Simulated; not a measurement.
GeI2: a run of the program with trial settings.

```yaml
crystal:
  lattice:
    - [4.1299978706, 0.0, 0.0]
    - [-2.0649989353, 3.5766830735, 0.0]
    - [0.0, 0.0, 6.79]
  atoms:
    - { symbol: Ge, position: [0.0, 0.0, 0.0] }
    - { symbol: I, position: [0.3333333333, 0.6666666667, 0.25] }
    - { symbol: I, position: [0.6666666667, 0.3333333333, 0.75] }
total_charge: -1
basis:
  ecutwfc: 310
  ecutrho_ratio: 2
kpoints:
  mp_grid: { grid: [6, 6, 2] }
hamiltonian:
  xc: revpbe
scf:
  occupations: { method: gaussian, width: 0.1 }
  mixing: { algorithm: anderson, beta: 0.81 }
  initial_density: { chi_scale: 0, normalization: atom }
  max_iter: 82
output:
  forces: true
  stress: true
  eigenvalues: true
```

Command:

```bash
dft run input.yaml --threads 1 --pin off --max-ram 1331MiB --backend cpu --events-out ev --progress --plain --runs-dir out
```

From the log (HF is the Harris–Foulkes energy, dr2 the density residual in eV):

```text
Warning: basis.ecutwfc = 310 eV is below the records' recommended 420 eV, and the density's cutoff is lower with it unless basis.ecutrho_ratio is high enough to keep the records' density cutoff: compare with a run at a higher cutoff
Warning: basis.ecutrho_ratio = 2 (ecutrho = 620 eV) is below the records' recommended 1680 eV
Pseudopotential: Ge, paw, valence charge 14, recommended cutoff 420 eV (normal)
Pseudopotential: I, paw, valence charge 17, recommended cutoff 420 eV (normal)
Crystal: 3 atoms, lattice volume = 100.300 Å³
Basis set: ecut = 310 eV, 1237 PW (Γ), exchange–correlation on 40×40×72 points (8 copies of the dense FFT grid, shifted against one another)
Bands: 30, of which v1, the nominal top of the filled ones, is band 25 counted from 1 (24 counted from 0)
Symmetry: 12 space group operations
Space group: P-3m1 (ITA 164), of the structure as read, at distance tolerance 4.6e-5 Å
k-points: 14 of 72
PAW frozen core: Ge, regenerated for the run's functional, and the local potential with it (the file was generated under x = pbe(κ = 0.804, μ = 0.2195), c = pbe(β = 0.0667))
PAW frozen core: I, regenerated for the run's functional, and the local potential with it (the file was generated under x = pbe(κ = 0.804, μ = 0.2195), c = pbe(β = 0.0667))
Initial density: superposition of atomic densities (neutral atoms scaled as one to the charged cell's electrons: chi_scale 0, normalization atom)
SCF iter   1: HF=-19331.128505 eV  Δρ=5.99e-2  dr2=3.76e0
SCF iter   2: HF=-19329.670134 eV  Δρ=1.82e-2  dr2=3.38e-1  κ⁻¹=1.0e0(r=1)
SCF iter   3: HF=-19329.527463 eV  Δρ=8.40e-3  dr2=2.15e-1  κ⁻¹=2.0e-2(r=2)
SCF iter   4: HF=-19329.489211 eV  Δρ=7.02e-3  dr2=4.02e-2  κ⁻¹=5.9e-3(r=3)
   ...
SCF iter   8: HF=-19329.460601 eV  Δρ=1.86e-4  dr2=1.96e-5  κ⁻¹=6.2e-7(r=7)
SCF iter   9: HF=-19329.460573 eV  Δρ=7.75e-5  dr2=3.39e-6  κ⁻¹=4.6e-7(r=7)
SCF iter  10: F=-19329.460570 eV  HF=-19329.460570 eV  Δρ=7.96e-6  dr2=3.57e-8
SCF 1 converged in 10 iterations: F = -19329.460570 eV  dr2 = 3.57e-8
SCF converged after 10 iterations
Stability not checked: this state was not tested for a lower state beside it, because the mixer in use, unlike msr1, does not test its closes by its own steps (another_mixer; see scf.mixing.algorithm and scf.lower_state_search)
Free energy (F): -19329.460570 eV
E sigma→0 (E₀):  -19329.453276 eV
Entropy (-TS):   -0.014587 eV (-4.862 meV/atom)
Fermi energy:    9.656445 eV
--- Forces (eV/Å), atoms counted from 1 ---
  atom   1  Ge     0.00000000     0.00000000     0.00000000
  atom   2  I      0.00000000    -0.00000000     0.69382116
  atom   3  I     -0.00000000     0.00000000    -0.69382116
--- Stress (GPa, compression-positive) ---
       11.782492       0.000000       0.000000
        0.000000      11.782492       0.000000
        0.000000      -0.000000       8.446604
  P = ⅓ Tr σ = 10.6705 GPa (106.705 kbar)
```

These settings were drawn at random to show what each does; none of the numbers is a converged property of the crystal. The charged cell sits in a uniform compensating background. Forces of this functional on these PAW sets can be off by 10 %.

Wall times with 3 atoms in the input: PBE single point, 2.1 s; revPBE single point, 2.5 s. They ran on one thread (processor not recorded). Each time covers all that its run computed. The program was a development build.
